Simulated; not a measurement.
**Calculated ¹⁷O NMR of the central transition for BaCeO3**

Cell: a structure deposited in the COD, whose atoms a relaxation with PBE at fixed cell left in place.

```
CELL_PARAMETERS angstrom
4.37700 0.00000 0.00000
0.00000 4.37700 0.00000
0.00000 0.00000 4.37700
ATOMIC_POSITIONS crystal
Ba 0.00000 0.00000 0.00000
Ce 0.50000 0.50000 0.50000
O 0.50000 0.50000 0.00000
O 0.00000 0.50000 0.50000
O 0.50000 0.00000 0.50000
```

Atoms are numbered from 1 in the order listed; like atoms form one site, named after its first atom.

Method: Kohn–Sham DFT, PBE, plane waves and PAW (field gradients read without the response of the frozen cores, which leaves them typically 4 to 6 % off), scalar-relativistic, 420 eV cutoff, Γ-centred 4×4×4 k-points, Fermi–Dirac smearing 0.02 eV.

¹⁷O has I = 5/2 and Q = -25.58 mb (Pyykkö 2018); at 7.05 T its Larmor frequency is ν₀ = 40.7 MHz. Only the quadrupole interaction is simulated: positions count from each site's isotropic chemical shift, and J coupling is left out, as are shift anisotropy and dipolar coupling, which fast spinning averages.

Question: Simulate the second-order pattern (fast magic-angle spinning, Gaussian broadening 0.02 kHz) of site O (2 Ce at 2.19 Å, angle 180°; also 4 Ba at 3.10 Å).

Answer: The calculation gives C_Q = 1.50 MHz and η = 0.00, so ν_Q = 0.225 MHz and the centre of gravity lies at -8.15 ppm (-0.332 kHz).

```json
{"offset (kHz)": "-0.8627", "height": "0"}
{"offset (kHz)": "-0.8373", "height": "1"}
{"offset (kHz)": "-0.8119", "height": "4"}
{"offset (kHz)": "-0.7865", "height": "4"}
{"offset (kHz)": "-0.7611", "height": "4"}
{"offset (kHz)": "-0.7357", "height": "5"}
{"offset (kHz)": "-0.7103", "height": "5"}
{"offset (kHz)": "-0.6849", "height": "5"}
{"offset (kHz)": "-0.6595", "height": "5"}
{"offset (kHz)": "-0.6341", "height": "5"}
{"offset (kHz)": "-0.6087", "height": "5"}
{"offset (kHz)": "-0.5833", "height": "5"}
{"offset (kHz)": "-0.5579", "height": "6"}
{"offset (kHz)": "-0.5324", "height": "25"}
{"offset (kHz)": "-0.5070", "height": "77"}
{"offset (kHz)": "-0.4816", "height": "48"}
{"offset (kHz)": "-0.4562", "height": "39"}
{"offset (kHz)": "-0.4308", "height": "34"}
{"offset (kHz)": "-0.4054", "height": "32"}
{"offset (kHz)": "-0.3800", "height": "31"}
{"offset (kHz)": "-0.3546", "height": "31"}
{"offset (kHz)": "-0.3292", "height": "30"}
{"offset (kHz)": "-0.3038", "height": "31"}
{"offset (kHz)": "-0.2784", "height": "32"}
{"offset (kHz)": "-0.2530", "height": "33"}
{"offset (kHz)": "-0.2276", "height": "36"}
{"offset (kHz)": "-0.2022", "height": "40"}
{"offset (kHz)": "-0.1768", "height": "47"}
{"offset (kHz)": "-0.1514", "height": "63"}
{"offset (kHz)": "-0.1260", "height": "100"}
{"offset (kHz)": "-0.1006", "height": "15"}
{"offset (kHz)": "-0.0752", "height": "0"}
```

An axis of threefold or higher order runs through O, so V_zz lies along it and η is zero.

At this cell the PBE pressure is 8 GPa, so with PBE the cell would grow if it were relaxed. This high-symmetry form of BaCeO3 is unstable when cold, to tilts of the octahedra. The symmetry of the cell holds that distortion back, wholly or in part, and it would change the field gradients, the more the larger the distortion. Without spin–orbit coupling the gradients at and beside Ce can be off by some per cent, at some sites by more.

The relaxation (1 step) took 2.1 s of wall time (2 s of CPU time) and 0.4 GiB at its peak, on 1 thread of Intel Xeon 6975P-C (Granite Rapids) (x86_64; 16 cores open to the job, memory cap 3.0 GiB, no GPU), a shared host with a load of 0.4 a core.
